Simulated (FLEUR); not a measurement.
# FeAs2 (Lollingite) (Pnnm) in FLEUR: settings compared

One crystal, FeAs2 (Lollingite), is run at these levels: PBEsol, r2SCAN; tasks: band structure.

Everything below comes from runs of FLEUR MaX-R8.1 (later development tree). Logs are shortened: lines on timing, memory, paths and dates and some standing lists are left out, and cuts for length are marked.

**Measured values to compare with.**

“Huge Thermoelectric Power Factor: FeSb2 versus FeAs2 and RuSb2”, 2009, arxiv:0910.0784 reports, for a bulk crystal of FeAs2: band gap 0.2 eV (from transport).

How close the calculation comes is told below.

## (1) Starting point

Symmetry: Pnnm, No. 58, orthorhombic system. The conventional cell has a = 5.301 Å, b = 5.986 Å, c = 2.882 Å, α = 90.00°, β = 90.00°, γ = 90.00°. Around As (site symmetry m) lie 3 Fe at 2.36 to 2.39 Å and 1 As at 2.49 Å. Around Fe (site symmetry 2/m) lie 6 As at 2.36 to 2.39 Å.

## (2) Band structure, PBEsol, collinear spin, ferromagnetic start

File inp.xml:

```xml
<?xml version="1.0" encoding="UTF-8" standalone="no"?>
<fleurInput fleurInputVersion="0.39">
   <comment>
      FeAs2                                                                                               
   </comment>
   <calculationSetup>
      <cutoffs Kmax="4.73" Gmax="14.7" GmaxXC="14.7" numbands="0"/>
      <scfLoop itmax="60" minDistance="0.00001" maxIterBroyd="15" imix="Anderson" alpha="0.05" precondParam="0.0" spinf="2.0" sdNocoIR="T"/>
      <coreElectrons ctail="T" frcor="F" kcrel="0" coretail_lmax="0"/>
      <xcFunctional name="PBEs" relativisticCorrections="F"/>
      <magnetism jspins="2"/>
      <soc l_soc="F" theta="0.0" phi="0.0" spav="F"/>
      <expertModes spex="0" secvar="F"/>
      <geometryOptimization l_f="F" forcealpha="1.0" forcemix="BFGS" epsdisp="0.00001" epsforce="0.00001"/>
      <ldaU l_linMix="F" mixParam="0.05" spinf="1.0"/>
   </calculationSetup>
   <cell>
      <bzIntegration valenceElectrons="116.0" mode="hist" fermiSmearingEnergy="0.00183747">
         <kPointListSelection listName="default-1"/>
         <!-- k-points included here -->
         <xi:include xmlns:xi="http://www.w3.org/2001/XInclude" href="kpts.xml"> </xi:include>
      </bzIntegration>
      <!-- symmetry operations included here -->
[... 41 lines left out ...]
         <lo type="SCLO" l="3" n="4" eDeriv="2"/>
      </species>
   </atomSpecies>
   <atomGroups>
      <atomGroup species="Arsenic (As)">
         <relPos label="                   1">.3237000000 -.1376000000 1.000/2.000</relPos>
         <relPos label="                   2">-.3237000000 .1376000000 1.000/2.000</relPos>
         <relPos label="                   3">-.1763000000 -.3624000000 .0000000000</relPos>
         <relPos label="                   4">.1763000000 .3624000000 .0000000000</relPos>
         <force calculate="T" relaxXYZ="TTT"/>
      </atomGroup>
      <atomGroup species="Iron (Fe) 3.001">
         <relPos label="                   5">1.000/2.000 1.000/2.000 1.000/2.000</relPos>
         <relPos label="                   6">.0000000000 .0000000000 .0000000000</relPos>
         <force calculate="T" relaxXYZ="TTT"/>
      </atomGroup>
   </atomGroups>
   <output dos="F" band="F" slice="F">
      <checks vchk="F" cdinf="F"/>
      <bandDOS minEnergy="-.5*Htr" maxEnergy="0.5*Htr" sigma="0.015" storeEVData="T"/>
      <vacuumDOS vacdos="F" integ="F" star="F" nstars="0" locx1="0.0" locy1="0.0" locx2="0.0" locy2="0.0" nstm="0" tworkf="0.0"/>
      <unfoldingBand unfoldBand="F" supercellX="1" supercellY="1" supercellZ="1"/>
      <plotting iplot="0" polar="F">
         <plot TwoD="T" vec1="  1.0  0.0  0.0" vec2="  0.0  1.0  0.0" vec3="  0.0  0.0  1.0" zero="  0.0  0.0  0.0" file="plot"/>
      </plotting>
      <chargeDensitySlicing numkpt="0" minEigenval="0.0" maxEigenval="0.0" nnne="0" pallst="F"/>
      <specialOutput eonly="F"/>
      <moessbauerParams electricFieldGradient="T" isomerShift="T" coreHyperfine="T" valenceHyperfine="T"/>
      <magneticCircularDichroism mcd="F" energyLo="-10.0" energyUp="0.0"/>
   </output>
  <!-- We include the file relax.xml here to enable relaxations (see documentation) -->
  <xi:include xmlns:xi="http://www.w3.org/2001/XInclude" href="relax.xml"> <xi:fallback/> </xi:include>
</fleurInput>
```

File crystal.txt:

```
FeAs2
&input cartesian=F /
5.3012000000  0.0000000000  0.0000000000
0.0000000000  5.9858000000  0.0000000000
0.0000000000  0.0000000000  2.8822000000
1.8897261246
1.0 1.0 1.0

6
33 0.3237000000  0.8624000000  0.5000000000
33 0.6763000000  0.1376000000  0.5000000000
33 0.8237000000  0.6376000000  0.0000000000
33 0.1763000000  0.3624000000  0.0000000000
26 0.5000000000  0.5000000000  0.5000000000 : 3.001
26 0.0000000000  0.0000000000  0.0000000000 : 3.001

&kpt div1=5 div2=5 div3=9 gamma=T /
```

File inp.xml (bands):

```
<?xml version="1.0" encoding="UTF-8" standalone="no"?>
<fleurInput fleurInputVersion="0.39">
   <comment>
      FeAs2                                                                                               
   </comment>
   <calculationSetup>
      <cutoffs Kmax="4.73" Gmax="14.7" GmaxXC="14.7" numbands="0"/>
      <scfLoop itmax="60" minDistance="0.00001" maxIterBroyd="15" imix="Anderson" alpha="0.05" precondParam="0.0" spinf="2.0" sdNocoIR="T"/>
      <coreElectrons ctail="T" frcor="F" kcrel="0" coretail_lmax="0"/>
      <xcFunctional name="PBEs" relativisticCorrections="F"/>
      <magnetism jspins="2"/>
      <soc l_soc="F" theta="0.0" phi="0.0" spav="F"/>
      <expertModes spex="0" secvar="F"/>
      <geometryOptimization l_f="F" forcealpha="1.0" forcemix="BFGS" epsdisp="0.00001" epsforce="0.00001"/>
      <ldaU l_linMix="F" mixParam="0.05" spinf="1.0"/>
   </calculationSetup>
   <cell>
      <bzIntegration valenceElectrons="116.0" mode="hist" fermiSmearingEnergy="0.00183747">
         <kPointListSelection listName="path-1"/>
         <!-- k-points included here -->
         <xi:include xmlns:xi="http://www.w3.org/2001/XInclude" href="kpts.xml"> </xi:include>
      </bzIntegration>
      <!-- symmetry operations included here -->
[... 40 lines left out ...]
         <lo type="SCLO" l="2" n="3" eDeriv="2"/>
         <lo type="SCLO" l="3" n="4" eDeriv="2"/>
      </species>
   </atomSpecies>
   <atomGroups>
      <atomGroup species="Arsenic (As)">
         <relPos label="                   1">.3237000000 -.1376000000 1.000/2.000</relPos>
         <relPos label="                   2">-.3237000000 .1376000000 1.000/2.000</relPos>
         <relPos label="                   3">-.1763000000 -.3624000000 .0000000000</relPos>
         <relPos label="                   4">.1763000000 .3624000000 .0000000000</relPos>
         <force calculate="T" relaxXYZ="TTT"/>
      </atomGroup>
      <atomGroup species="Iron (Fe) 3.001">
         <relPos label="                   5">1.000/2.000 1.000/2.000 1.000/2.000</relPos>
         <relPos label="                   6">.0000000000 .0000000000 .0000000000</relPos>
         <force calculate="T" relaxXYZ="TTT"/>
      </atomGroup>
   </atomGroups>
   <output dos="F" band="T" slice="F">
      <checks vchk="F" cdinf="F"/>
      <bandDOS minEnergy="-.5*Htr" maxEnergy="0.5*Htr" sigma="0.015" storeEVData="T"/>
      <vacuumDOS vacdos="F" integ="F" star="F" nstars="0" locx1="0.0" locy1="0.0" locx2="0.0" locy2="0.0" nstm="0" tworkf="0.0"/>
      <unfoldingBand unfoldBand="F" supercellX="1" supercellY="1" supercellZ="1"/>
      <plotting iplot="0" polar="F">
         <plot TwoD="T" vec1="  1.0  0.0  0.0" vec2="  0.0  1.0  0.0" vec3="  0.0  0.0  1.0" zero="  0.0  0.0  0.0" file="plot"/>
      </plotting>
      <chargeDensitySlicing numkpt="0" minEigenval="0.0" maxEigenval="0.0" nnne="0" pallst="F"/>
      <specialOutput eonly="F"/>
      <moessbauerParams electricFieldGradient="T" isomerShift="T" coreHyperfine="T" valenceHyperfine="T"/>
      <magneticCircularDichroism mcd="F" energyLo="-10.0" energyUp="0.0"/>
   </output>
  <!-- We include the file relax.xml here to enable relaxations (see documentation) -->
  <xi:include xmlns:xi="http://www.w3.org/2001/XInclude" href="relax.xml"> <xi:fallback/> </xi:include>
</fleurInput>
```

Potentials or basis: all-electron, FLAPW.

Run with:

```console
> inpgen -f crystal.txt -profile fastHighL
> # inp.xml edited to the form shown
> mpirun -n 4 fleur_MPI -pe_per_kpt 1
> mpirun -n 4 fleur_MPI -pe_per_kpt 1   # second run, on inp.xml (bands)
```

Output:

```text
Welcome to FLEUR        (www.flapw.de)
      MaX-Release 8.1          (www.max-centre.eu)

 ========== k-point set info ==========
 Selected k-point list: default-1
 k-point list type: mesh
 5 x 5 x 9
 Number of k points: 45

 ------------Calculation Setup---------------------------
 Number of MPI-tasks      :            4
 Number of PE/node        :            4
 Number of OMP-threads    :            1
 Using exactly            1  PE per kpt
 Using exactly            1  PE per kpt
 Using exactly            1  PE per kpt
 k-points in parallel     :            4
 pe's per k-point         :            1
 No of k-point loops      :           11
 Using exactly            1  PE per kpt
 Info/Warning             : your k-point parallelism is not fully load-balanced
 Eigenvalue solver        :       lapack
 Number of basis functions:         1372
 Approximate size of matrices (H+S) per k-point:         0.028 GB
 --------------------------------------------------------
 Iteration:     1   Distance:      26.33253513 me/bohr^3
 Iteration:     2   Distance:      22.55479155 me/bohr^3
 Iteration:     3   Distance:      19.33122369 me/bohr^3
 Iteration:     4   Distance:      14.89003580 me/bohr^3
 Iteration:     5   Distance:       6.20949882 me/bohr^3
 Iteration:     6   Distance:       5.96489710 me/bohr^3
 Iteration:     7   Distance:       5.42960934 me/bohr^3
 Iteration:     8   Distance:       5.55691532 me/bohr^3
 Iteration:     9   Distance:       5.15766229 me/bohr^3
 Iteration:    10   Distance:       5.12646566 me/bohr^3
[... 37 lines left out ...]
 Iteration:    48   Distance:       0.00580852 me/bohr^3
 Iteration:    49   Distance:       0.00353449 me/bohr^3
 Iteration:    50   Distance:       0.00100606 me/bohr^3
 Iteration:    51   Distance:       0.00096977 me/bohr^3
 Iteration:    52   Distance:       0.00040510 me/bohr^3
 Iteration:    53   Distance:       0.00005572 me/bohr^3
 Iteration:    54   Distance:       0.00005682 me/bohr^3
 Iteration:    55   Distance:       0.00003488 me/bohr^3
 Iteration:    56   Distance:       0.00001155 me/bohr^3
 Iteration:    57   Distance:       0.00000468 me/bohr^3

 ********************************************************************
 Run finished successfully
 Stop message:
   all done
 ********************************************************************
```

Wall time 26 min (4 MPI ranks of Arm Neoverse V1, shared host).

Results:

- Free energy: -315144.7893 eV
- Band gap on the k mesh: 0.29 eV, indirect (least direct gap 0.51 eV)
- Band gap along the path: 0.28 eV, indirect (least direct gap 0.60 eV)
- Net moment: 0.00 μB per cell
- Valence electrons inside the program's atomic spheres: As 18.55; Fe 14.42 (radii As 2.07, Fe 2.07 bohr)

Levels at the corners of the path, in eV from the valence-band top:
Spin up:
```tsv
point	band 55	band 56	band 57	band 58	band 59	band 60	band 61	band 62
Γ	-0.55	-0.19	-0.15	-0.07	1.63	2.50	4.24	4.78
X	-0.93	-0.93	-0.32	-0.32	0.57	0.57	1.89	1.89
S	-0.90	-0.90	-0.44	-0.44	0.85	0.85	1.78	1.78
Y	-0.59	-0.59	-0.16	-0.16	3.18	3.18	3.63	3.63
Γ	-0.55	-0.19	-0.15	-0.07	1.63	2.50	4.24	4.78
Z	-0.24	-0.24	-0.20	-0.20	2.42	2.42	2.94	2.94
U	-0.94	-0.94	-0.40	-0.40	0.55	0.55	0.90	0.90
R	-0.80	-0.80	-0.03	-0.03	0.61	0.61	2.46	2.46
T	-1.04	-1.04	-0.11	-0.11	1.37	1.37	4.34	4.34
Z	-0.24	-0.24	-0.20	-0.20	2.42	2.42	2.94	2.94
Y	-0.59	-0.59	-0.16	-0.16	3.18	3.18	3.63	3.63
T	-1.04	-1.04	-0.11	-0.11	1.37	1.37	4.34	4.34
U	-0.94	-0.94	-0.40	-0.40	0.55	0.55	0.90	0.90
X	-0.93	-0.93	-0.32	-0.32	0.57	0.57	1.89	1.89
S	-0.90	-0.90	-0.44	-0.44	0.85	0.85	1.78	1.78
R	-0.80	-0.80	-0.03	-0.03	0.61	0.61	2.46	2.46
```
Spin down:
| point | band 55 | band 56 | band 57 | band 58 | band 59 | band 60 | band 61 | band 62 |
| --- | --- | --- | --- | --- | --- | --- | --- | --- |
| Γ | -0.55 | -0.19 | -0.15 | -0.07 | 1.63 | 2.50 | 4.24 | 4.78 |
| X | -0.93 | -0.93 | -0.32 | -0.32 | 0.57 | 0.57 | 1.89 | 1.89 |
| S | -0.90 | -0.90 | -0.44 | -0.44 | 0.85 | 0.85 | 1.78 | 1.78 |
| Y | -0.59 | -0.59 | -0.16 | -0.16 | 3.18 | 3.18 | 3.63 | 3.63 |
| Γ | -0.55 | -0.19 | -0.15 | -0.07 | 1.63 | 2.50 | 4.24 | 4.78 |
| Z | -0.24 | -0.24 | -0.20 | -0.20 | 2.42 | 2.42 | 2.94 | 2.94 |
| U | -0.94 | -0.94 | -0.40 | -0.40 | 0.55 | 0.55 | 0.90 | 0.90 |
| R | -0.80 | -0.80 | -0.03 | -0.03 | 0.61 | 0.61 | 2.46 | 2.46 |
| T | -1.04 | -1.04 | -0.11 | -0.11 | 1.37 | 1.37 | 4.34 | 4.34 |
| Z | -0.24 | -0.24 | -0.20 | -0.20 | 2.42 | 2.42 | 2.94 | 2.94 |
| Y | -0.59 | -0.59 | -0.16 | -0.16 | 3.18 | 3.18 | 3.63 | 3.63 |
| T | -1.04 | -1.04 | -0.11 | -0.11 | 1.37 | 1.37 | 4.34 | 4.34 |
| U | -0.94 | -0.94 | -0.40 | -0.40 | 0.55 | 0.55 | 0.90 | 0.90 |
| X | -0.93 | -0.93 | -0.32 | -0.32 | 0.57 | 0.57 | 1.89 | 1.89 |
| S | -0.90 | -0.90 | -0.44 | -0.44 | 0.85 | 0.85 | 1.78 | 1.78 |
| R | -0.80 | -0.80 | -0.03 | -0.03 | 0.61 | 0.61 | 2.46 | 2.46 |

Core levels (eV from the Fermi level):
| atom | levels |
| --- | --- |
| 1 As | 1s1/2 -11701.7, 2s1/2 -1479.9, 2p1/2 -1322.1, 2p3/2 -1285.5, 3s1/2 -184.8 |
| 2 As | 1s1/2 -11701.7, 2s1/2 -1479.9, 2p1/2 -1322.1, 2p3/2 -1285.5, 3s1/2 -184.8 |
| 3 As | 1s1/2 -11701.7, 2s1/2 -1479.9, 2p1/2 -1322.1, 2p3/2 -1285.5, 3s1/2 -184.8 |
| 4 As | 1s1/2 -11701.7, 2s1/2 -1479.9, 2p1/2 -1322.1, 2p3/2 -1285.5, 3s1/2 -184.8 |
| 5 Fe | 1s1/2 -6982.9, 2s1/2 -811.3, 2p1/2 -698.8, 2p3/2 -686.3 |
| 6 Fe | 1s1/2 -6982.9, 2s1/2 -811.3, 2p1/2 -698.8, 2p3/2 -686.3 |

Caveat: the starting moments collapsed, and a magnetic state may lie lower.

[end of part 1 of 2]
